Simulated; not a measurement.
# NaMgF3 under changes of volume

One of the cells (12.334 Å³/atom); the others are scaled copies at fixed shape and fractional positions:

```xyz
5
Lattice="3.9508 0.0000 0.0000 0.0000 3.9508 0.0000 0.0000 0.0000 3.9508" Properties=species:S:1:pos:R:3 pbc="T T T"
Mg    1.9754    1.9754    1.9754
Na    0.0000    0.0000    0.0000
F     0.0000    1.9754    1.9754
F     1.9754    0.0000    1.9754
F     1.9754    1.9754    0.0000
```

The cell comes from a database or a generator and needn't be the stable form of this composition.

* Program: an electronic-structure code
* Functional: PBEsol
* Potentials or basis: built-in PAW
* Cutoff: 420 eV (not typed: the program's choice for these potentials)
* k mesh: 7 × 7 × 7
* Occupations: fermi-dirac, width 0.05 eV
* Spin: no spin polarisation

| volume (Å³/atom) | energy over the lowest point (meV/atom) | pressure (GPa) | gap on the mesh (eV) |
| --- | --- | --- | --- |
| 11.594 | ? | ? | ? |
| 11.840 | 0.00 | 0.6 | 6.06 |
| 12.087 | 0.30 | -0.9 | 5.97 |
| 12.334 | 2.85 | -2.3 | 5.88 |
| 12.581 | 7.33 | -3.5 | 5.79 |
| 12.827 | 13.58 | -4.6 | 5.70 |
| 13.074 | 21.36 | -5.6 | 5.62 |

What does the run at 11.594 Å³/atom give?

Energy over the lowest point 2.19 meV/atom; pressure 2.2 GPa; gap on the mesh 6.16 eV.

Worked out: A Birch-Murnaghan fit of order 3 (a polynomial in V^(-2/3)) to the other rows has its minimum at 11.93 Å³/atom with B0 = V·E''(V) = 75 GPa and B' = 4.9. It gives 2.20 meV/atom at 11.594 Å³/atom, against the run's 2.19, and -dE/dV = 2.3 GPa, against 2.2. A straight line through the other rows of the gap, of slope -4.47 eV per unit of ln V, extrapolates to 6.15 eV, against the run's 6.16.

Energies are extrapolated to zero smearing.

Caveats: odd divisions of the mesh miss points on the zone boundary, where band edges often lie, so the gap on the mesh can be too wide; the PAW data sets come from PBE, with cores solved anew for the run's functional, which leaves a small shift of forces and pressure.

A mesh can miss the band edges.

Cost: 7 timed runs behind this (PBEsol single point; inputs of 5 atoms) took 1.1 to 1.6 s of wall time each (median 1.5 s), on one thread of Intel Xeon at 2.3 GHz. Launch command: `dft run input.yaml --threads 1 --pin off --max-ram 3584MiB --backend cpu --events-out ev --progress --plain --runs-dir out`. The hosts were shared, and the program was a development build.
